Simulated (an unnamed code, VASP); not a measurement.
## Pb: VASP beside the unnamed code

```
CELL_PARAMETERS angstrom
3.48000 0.00000 0.00000
-1.74000 3.01377 0.00000
0.00000 0.00000 5.59000
ATOMIC_POSITIONS crystal
Pb 0.33333 0.66667 0.25000
Pb 0.66667 0.33333 0.75000
```

This isn't the form of Pb at room conditions, which is fcc.

Alike in both runs: task relaxation of cell and atoms; functional PBE; dispersion D3(BJ); k mesh 15 × 15 × 8; occupations gaussian, width 0.1 eV; no spin polarisation.

```csv
,VASP,unnamed code
version,VASP 6.6.1,unnamed code
potentials or method,"VASP PAW PBE potentials, release 64 (Pb_d)","scalar-relativistic, plane waves, PAW"
plane-wave cutoff (eV),600,420
valence electrons in the cell,28,28
```

|  | VASP | unnamed code | unnamed code less VASP |
| --- | --- | --- | --- |
| gap on the k mesh at the Fermi level, each at its own relaxed structure (eV) | none | none | - |
| relaxed volume (Å³/atom) | 30.30 | 30.33 | +0.028 |
| relaxed cell length with the largest relative difference (Å) | 5.751 | 5.753 | +0.0019 |
| energy change over the relaxation (meV/atom) | -8 | -9 | -0.1 |

A gap of «none» marks a metal or a gap that the smearing closes. The unnamed code warned: «relaxed_geometry_near_dispersion_switch».

Caveats: pairwise dispersion overbinds metals, which lowers pressure and volume. Zero-point motion and thermal expansion aren't in these numbers. The runs have no spin-orbit coupling, so splittings on Pb are missing.

Time and hardware:

- unnamed code: 35 s of wall time on 1 thread of an Intel Xeon Platinum 8259CL (Skylake/Cascade Lake), started by `dft run input.yaml --threads 1 --pin off --max-ram 2560MiB --backend cpu --events-out ev --progress --plain --runs-dir out`.

Each run was timed once on a shared host, so it is rough. The unnamed code's time covers its whole relaxation, of 5 steps. The unnamed code was a development build. These times show the scale of the cost.
